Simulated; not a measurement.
What does the program print for the nuclei with this input?

The cell is a computed structure from the Materials Project (it need not be an observed phase), taken as it stands.

```yaml
crystal:
  lattice:
    - [9.167667, -2.838299, 0.0]
    - [9.167667, 2.838299, 0.0]
    - [0.0, 0.0, 5.665583]
  atoms:
    - { symbol: Li, position: [0.738416, 0.738416, 0.5] }
    - { symbol: Li, position: [0.261584, 0.261584, 0.5] }
    - { symbol: Li, position: [0.261584, 0.261584, 0.0] }
    - { symbol: Li, position: [0.738416, 0.738416, 0.0] }
    - { symbol: Sr, position: [0.255062, 0.744938, 0.75] }
    - { symbol: Sr, position: [0.744938, 0.255062, 0.25] }
    - { symbol: Nb, position: [0.130788, 0.638437, 0.25] }
    - { symbol: Nb, position: [0.638437, 0.130788, 0.75] }
    - { symbol: Nb, position: [0.869212, 0.361563, 0.75] }
    - { symbol: Nb, position: [0.361563, 0.869212, 0.25] }
    - { symbol: O, position: [0.383688, 0.383688, 0.5] }
    - { symbol: O, position: [0.094802, 0.094802, 0.0] }
    - { symbol: O, position: [0.616312, 0.616312, 0.0] }
    - { symbol: O, position: [0.999298, 0.437164, 0.75] }
    - { symbol: O, position: [0.296984, 0.703016, 0.25] }
    - { symbol: O, position: [0.094802, 0.094802, 0.5] }
    - { symbol: O, position: [0.383688, 0.383688, 0.0] }
    - { symbol: O, position: [0.437164, 0.999298, 0.25] }
    - { symbol: O, position: [0.703016, 0.296984, 0.75] }
    - { symbol: O, position: [0.562836, 0.000702, 0.75] }
    - { symbol: O, position: [0.616312, 0.616312, 0.5] }
    - { symbol: O, position: [0.000702, 0.562836, 0.25] }
    - { symbol: O, position: [0.905198, 0.905198, 0.5] }
    - { symbol: O, position: [0.905198, 0.905198, 0.0] }
kpoints:
  mp_grid: { grid: [4, 4, 4] }
scf:
  occupations: { method: fermi_dirac, width: 0.02 }
hamiltonian:
  xc: r2scan
  pseudopotentials: { kind: paw }
output:
  forces: true
  stress: true
  populations: true
  efg:
    quadrupole_moments_barn: { Li: -0.0401, Sr: 0.305, Nb: -0.32, O: -0.02558 }
    contact_densities: true
```

```sh
dft run input.yaml --threads 1 --pin off --max-ram 2560MiB --backend cpu --events-out ev --progress --plain --runs-dir out
```

Of the output, the block on the nuclei alone is shown; the set-up, the SCF iterations, energies, forces and stress are cut. One atom of each set with nearly equal values is shown.

```
--- PAW observables at the nuclei: V_zz in 10²¹ V/m², potentials from the cell's mean, atoms counted from 1 ---
  atom   1  Li V_zz =    +0.121389   η = 0.6987   by run symmetry: allowed   C_q = -0.1177 MHz
            electrostatic potential = -172.178570 V   contact ρ = 93.981581 e/Å³
  atom   5  Sr V_zz =    -2.870609   η = 0.5293   by run symmetry: allowed   C_q = -21.1704 MHz
            electrostatic potential = -5509.371133 V   contact ρ = 400754.569165 e/Å³
  atom   7  Nb V_zz =    -5.337155   η = 0.1348   by run symmetry: allowed   C_q = +41.2966 MHz
            electrostatic potential = -6131.211485 V   contact ρ = 540543.950442 e/Å³
  atom  11  O  V_zz =    +2.349265   η = 0.4205   by run symmetry: allowed   C_q = -1.4531 MHz
            electrostatic potential = -623.605234 V   contact ρ = 2152.027405 e/Å³
  atom  12  O  V_zz =    +2.553915   η = 0.6697   by run symmetry: allowed   C_q = -1.5797 MHz
            electrostatic potential = -623.601307 V   contact ρ = 2151.964993 e/Å³
  atom  14  O  V_zz =    -2.073878   η = 0.0021   by run symmetry: allowed   C_q = +1.2827 MHz
            electrostatic potential = -623.932638 V   contact ρ = 2152.611509 e/Å³
  atom  15  O  V_zz =    +1.952637   η = 0.5921   by run symmetry: allowed   C_q = -1.2077 MHz
            electrostatic potential = -624.280648 V   contact ρ = 2151.902977 e/Å³
```

The run took 2.8 min of wall time (2.8 min of CPU time) and 1.9 GiB at its peak, on 1 thread of Arm Neoverse V1 (aarch64; 8 cores open to the job, memory cap 2.5 GiB, no GPU), a shared host with a load of 0.6 a core.

At this cell the r2SCAN pressure is -8 GPa, so with r2SCAN the cell would shrink if it were relaxed. The entry's cell may itself be off. The largest force is 1.0 eV/Å, so the atoms aren't at the calculated equilibrium and relaxing them would move these values. Without spin–orbit coupling (the program notes it for Nb and Sr) the gradients can shift by some per cent, and by up to a factor of two, as the program warns. With these PAW files V_zz is typically within 2 to 3 % of all-electron values, but misses above 10 % occur on Li.
